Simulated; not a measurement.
Wanted: the native input for a run.

| Item | Value |
| --- | --- |
| Task | single point |
| Functional | PBE |
| Potentials or basis | built-in PAW |
| Cutoff | 420 eV (not typed: the program's choice for these potentials) |
| k mesh | 6 × 10 × 6 |
| Occupations | fermi-dirac, width 0.05 eV |
| Spin | no spin polarisation |

The system is MoIr.

```
CELL_PARAMETERS angstrom
4.42900 0.00000 0.00000
0.00000 2.75200 0.00000
0.00000 0.00000 4.80400
ATOMIC_POSITIONS crystal
Ir 0.75000 0.50000 0.33300
Ir 0.25000 0.50000 0.66700
Mo 0.75000 0.00000 0.83300
Mo 0.25000 0.00000 0.16700
```

One way to write it, as run:

input.yaml

```yaml
crystal:
  lattice:
    - [4.429, 0.0, 0.0]
    - [0.0, 2.752, 0.0]
    - [0.0, 0.0, 4.804]
  atoms:
    - { symbol: Ir, position: [0.75, 0.5, 0.333] }
    - { symbol: Ir, position: [0.25, 0.5, 0.667] }
    - { symbol: Mo, position: [0.75, 0.0, 0.833] }
    - { symbol: Mo, position: [0.25, 0.0, 0.167] }
hamiltonian:
  xc: pbe
  pseudopotentials: { kind: paw }
kpoints:
  mp_grid: { grid: [6, 10, 6] }
scf:
  occupations: { method: fermi_dirac, width: 0.05 }
output:
  forces: true
  stress: true
  eigenvalues: true
```

Potentials or basis: built-in PAW.

Launch:

```console
$ dft run input.yaml --threads 2 --pin off --max-ram 5120MiB --backend cpu --events-out ev --progress --plain --runs-dir out
```

It gave:

```
Pressure               : 7.2 GPa
Largest force          : 0.650 eV/Å
Band gap on the k mesh : none (metal or under the smearing width)
```

Wall time 4.4 s on 2 threads of Arm Neoverse V1, on a shared host, peak memory 0.44 GiB.
